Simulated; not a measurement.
**MgO (Fm-3m) under pressure**

```xyz
2
Lattice="2.1071 2.1071 0.0000 -2.1071 2.1071 0.0000 0.0000 2.1071 2.1071" Properties=species:S:1:pos:R:3 pbc="T T T"
Mg    0.0000    0.0000    0.0000
O     0.0000    2.1071    0.0000
```

This is the zero-pressure cell under PBEsol. Cell and atoms are relaxed by PAW (default files of the program, cutoff 420 eV, stress met within about 0.05 GPa) at each pressure, in this structure whether or not another phase would take over; P is the pressure reached, less that of this cell. Levels come from PBEsol, all-electron LAPW, scalar-relativistic; k mesh 10×10×10, fixed occupations, basis error target 0.5 meV/atom. Conduction levels are in eV over the valence top (at Γ), at fixed fractional wave vectors. Zone-centre phonons come from finite displacements by PAW, without the LO-TO term.

| P (GPa) | V/V₀ | Γ | L | X | T1u TO (cm⁻¹) |
| --- | --- | --- | --- | --- | --- |
| -1.98 | 1.0130 | 4.498 | 7.657 | 8.920 | 375.5 |
| 0.00 | 1.0000 | 4.621 | 7.737 | 8.935 | 387.5 |
| 2.01 | 0.9876 | 4.742 | 7.814 | 8.948 | 399.1 |
| 4.01 | 0.9761 | 4.857 | 7.888 | 8.960 | 410.1 |
| 7.01 | ? | ? | ? | ? | ? |
| 10.00 | 0.9450 | 5.184 | 8.094 | 8.991 | 440.6 |
| 15.01 | 0.9224 | 5.437 | 8.250 | 9.011 | 463.7 |

**Question.** Fit the third-order Birch-Murnaghan equation to the rows shown.

**Answer.** With f = [(V₀/V)^(2/3) − 1]/2, the normalised pressure F = P/[3f(1 + 2f)^(5/2)] is 157.5 GPa at f = -0.0043, 157.3 GPa at f = 0.0042, 157.6 GPa at f = 0.0081, 157.9 GPa at f = 0.0192, 158.2 GPa at f = 0.0276. The line F = B₀[1 + (3/2)(B′ − 4)f] gives B₀ = 157.4 GPa and B′ = 4.1.

**Question.** What are the volume deformation potentials and pressure coefficients of these levels at zero pressure?

**Answer.** 

| level | dE/dlnV (eV) | dE/dP = −(dE/dlnV)/B₀ (meV/GPa) | mean slope up to 2.0 GPa (meV/GPa) |
| --- | --- | --- | --- |
| Γ | -9.60 | 61.0 | 60.0 |
| L | -6.21 | 39.5 | 38.7 |
| X | -1.11 | 7.0 | 6.7 |

dE/dlnV is the slope of a cubic fit in ln V at V₀. The last column is read from two rows and shows how the slope bends with pressure.

**Question.** What mode Grüneisen parameters follow?

**Answer.** γ = −d ln ω/d ln V at V₀ from a quadratic fit in ln V: T1u 2.40.

**Question.** Fill the row at 7.01 GPa.

**Answer.** The fits give V/V₀ = 0.9599 and Γ = 5.024 eV. Computed: V/V₀ = 0.9599, Γ = 5.024, L = 7.994, X = 8.977, T1u TO (cm⁻¹) = 425.8.

Limits of these numbers: no other phase was computed; many crystals of this kind change structure within this range, and rows or crossings beyond such a change describe a metastable lattice; the frozen-core PAW files of the relaxations were fitted under PBE, their cores solved anew for this functional; semilocal gaps are low, and the spacing of valleys can be off by tenths of an eV; levels are read at fixed fractional k, so an edge that moves off these points is missed.

Cost: 21 timed runs behind this needed 4.6 to 7.8 s of wall time each (median 5.9 s), on one thread of Arm Neoverse V1. For example: PBEsol relaxation (7 runs, 2 atoms), 4.6 to 6 s each; PBEsol phonon run (7 runs), 5.1 to 6.1 s each. Launch command: `dft run input.yaml --threads 1 --pin off --max-ram 3072MiB --backend cpu --events-out ev --progress --plain --runs-dir out`. This isn't a like-for-like benchmark. The hosts were shared with other jobs. The program was a development build.
